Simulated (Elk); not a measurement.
# SnSe under changes of volume

One of the cells (27.816 Å³/atom); the others are scaled copies at fixed shape and fractional positions:

```xyz
2
Lattice="0.0000 3.0299 3.0299 3.0299 0.0000 3.0299 3.0299 3.0299 0.0000" Properties=species:S:1:pos:R:3 pbc="T T T"
Sn    0.0000    0.0000    0.0000
Se    3.0299    3.0299    3.0299
```

Measurements of this composition are mostly on another form, of space group No. 62.

* Program: Elk 11.2.3 (patched build)
* Functional: PBE
* Potentials or basis: APW+lo converged
* rgkmax: 10
* k mesh: 8 × 8 × 8
* Occupations: fermi-dirac, width 0.05 eV
* Spin: no spin polarisation

```tsv
volume (Å³/atom)	energy over the lowest point (meV/atom)	gap on the mesh (eV)
25.635	?	?
26.180	15.41	0.73
26.725	6.39	0.67
27.816	0.00	0.50
28.362	1.84	0.42
28.907	6.61	0.34
```

Question: What does the run at 25.635 Å³/atom give?

Answer: Energy over the lowest point 28.79 meV/atom; gap on the mesh 0.76 eV.

Worked out: A Birch-Murnaghan fit of order 3 (a polynomial in V^(-2/3)) to the other rows has its minimum at 27.77 Å³/atom with B0 = V·E''(V) = 49 GPa and B' = 4.4. It gives 28.90 meV/atom at 25.635 Å³/atom, against the run's 28.79. A parabola through the other rows of the gap, of slope -3.22 eV per unit of ln V there, extrapolates to 0.80 eV, against the run's 0.76.

Energies are extrapolated to zero smearing.

Caveats: spin-orbit coupling is left out, which moves the levels of the heavy elements.

A mesh can miss the band edges.

Time and hardware: 6 timed runs behind this (PBE equation of state; inputs of 2 atoms) took 26 to 30 s of wall time each (median 28 s), on 4 threads of Arm Neoverse V1. Launch command: `OMP_NUM_THREADS=4 elk`. The hosts were shared, so the times are rough.
